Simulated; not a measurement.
## Electron masses and the choice of a transistor channel

Plane-wave DFT, PBE, scalar-relativistic PAW potentials, cutoff 420 eV, no spin-orbit coupling; no spin polarisation. Relaxed crystals whose conduction band edge is a single valley at Γ; masses by central differences along the Cartesian axes of the standard setting. A star marks a structure that wasn't matched here to a measured phase, so it may never have been made and needn't be stable; unstarred phases aren't always the most stable ones.

| crystal | gap (eV) | gap kind | m_x | m_y | m_z (mₑ) |
| --- | --- | --- | --- | --- | --- |
| ZnS (F-43m) | 2.02 | direct | 0.168 | 0.168 | 0.168 |
| Si₃N₄ (P6_3/m) | 4.25 | indirect | 1.46 | 1.46 | 0.218 |
| Ga₂AsP (R3m)* | 0.73 | direct | 0.0564 | 0.0564 | 0.0618 |
| ZnO (P6_3mc) | 0.74 | direct | 0.137 | 0.137 | 0.138 |
| ZnSe (F-43m) | 1.15 | direct | 0.0906 | 0.0906 | 0.0906 |
| Ga₂O₃ (C2/m) | 2.01 | indirect | 0.22 | 0.231 | 0.211 |

Task: Take a film 5 nm thick, normal along z, current along x, at 300 K. Work out the injection velocity, the density-of-states capacitance and the confinement shift.

Result: For a non-degenerate gas v_T = √(2k_BT/πm_x) = 5.38×10⁶ cm/s ÷ √(m_x/mₑ); one valley with both spins has C_Q = e²√(m_x m_y)/πħ² = 66.9 μF/cm² × √(m_x m_y)/mₑ; hard walls lift the first subband by ħ²π²/(2m_z t²) = 376 meV nm² ÷ (t² m_z/mₑ).
| crystal | v_T (10⁷ cm/s) | C_Q (μF/cm²) | shift (meV) |
| --- | --- | --- | --- |
| ZnS (F-43m) | 1.31 | 11.2 | 90 |
| Si₃N₄ (P6_3/m) | 0.45 | 97.7 | 69 |
| Ga₂AsP (R3m)* | 2.27 | 3.8 | 243 |
| ZnO (P6_3mc) | 1.45 | 9.2 | 109 |
| ZnSe (F-43m) | 1.79 | 6.1 | 166 |
| Ga₂O₃ (C2/m) | 1.15 | 15.1 | 71 |

Task: With a gate oxide of 1 nm equivalent thickness (3.45 μF/cm²), which gives the most current per gate overdrive in the ballistic limit?

Result: The gate capacitance is the series value C_G = 1/(1/C_ox + 1/C_Q), and the current goes as C_G v_T: Ga₂AsP (R3m)* 1.00, ZnSe (F-43m) 0.96, ZnO (P6_3mc) 0.89, ZnS (F-43m) 0.85, Ga₂O₃ (C2/m) 0.79, Si₃N₄ (P6_3/m) 0.36 (relative). For an isotropic mass C_G v_T peaks where C_Q = C_ox, at about 0.05 mₑ. This measure doesn't part those within 10 % of the top value: Ga₂AsP (R3m)*, ZnSe (F-43m). C_Q is the degenerate value and v_T the non-degenerate one; at high drain bias only forward-going states fill, which halves C_Q, while degeneracy raises the velocity, so values within about 10 % of each other aren't ranked. Scattering and the charge centroid are left out, and so are side valleys, which confinement lifts less and can make the lowest. Members with gaps over 3 eV here are hard to dope and contact. Where the shift is over a third of the gap (Ga₂AsP (R3m)*) the band isn't parabolic that far up, so the true shift is smaller and the mass larger. Semilocal functionals give gaps too small and so, as a rule, masses too light.

Cost: about 21 core-minutes for the runs cited, on Arm Neoverse V1, Intel Xeon Processor @ 2.50GHz (Skylake/Cascade Lake), Intel Xeon Processor @ 2.70GHz and other processors (shared hosts).